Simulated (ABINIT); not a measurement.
# CuO: single point with PBEsol

Crystal: CuO.

```
CELL_PARAMETERS angstrom
1.99097 -2.15355 0.00000
1.99097 2.15355 0.00000
0.00000 0.00000 5.15593
ATOMIC_POSITIONS crystal
Cu 0.50139 0.99208 0.99690
Cu 0.99817 0.48870 0.49358
O 0.49427 0.50718 0.25213
O 0.50850 0.50044 0.74135
```

The cell comes from a database or a generator and needn't be the stable form of this composition.

The cell isn't the ideal one: atoms moved at random, drawn with an rms of 0.05 Å.

* Program: ABINIT 10.8.3 (patched build)
* Task: single point
* Functional: PBEsol
* Potentials or basis: JTH PAW PBE v2.0
* Cutoff: 707 eV
* k mesh: 9 × 9 × 5
* Occupations: fermi-dirac, width 0.05 eV
* Spin: no spin polarisation

```yaml
Pressure: -5.6 GPa
Largest_force: 0.622 eV/Å
Band_gap_on_the_k_mesh: none (metal or under the smearing width)
Valence_electrons_inside_the_program's_atomic_spheres: Cu 17.29, 17.31; O 4.49, 4.48
```

Forces in eV/Å, atoms in the order of the input:
```
Cu   0.276  0.298 -0.092
Cu   0.201  0.088  0.252
O   -0.183 -0.309 -0.508
O   -0.295 -0.077  0.349
```

Stress tensor (GPa, compression positive):
```
-4.22 -0.88 -0.84
-0.88 -5.70  0.37
-0.84  0.37 -6.77
```

Levels at points of the mesh, in eV from the Fermi level:
| k point | band 23 | band 24 | band 25 | band 26 | band 27 | band 28 |
| --- | --- | --- | --- | --- | --- | --- |
| (0.00, 0.00, 0.00) | -2.21 | -1.85 | 0.58 | 0.81 | 1.36 | 5.98 |

Run time: 9.1 min on 1 thread of Arm Neoverse V2, with other jobs on the host, peak memory 0.39 GiB.

Caveat: the PAW data sets were made with another functional, which shifts forces and pressure a little; the run has no spin polarisation; semilocal functionals often make such compounds metallic where correlation or magnetic order opens a gap, which also shifts bond lengths.
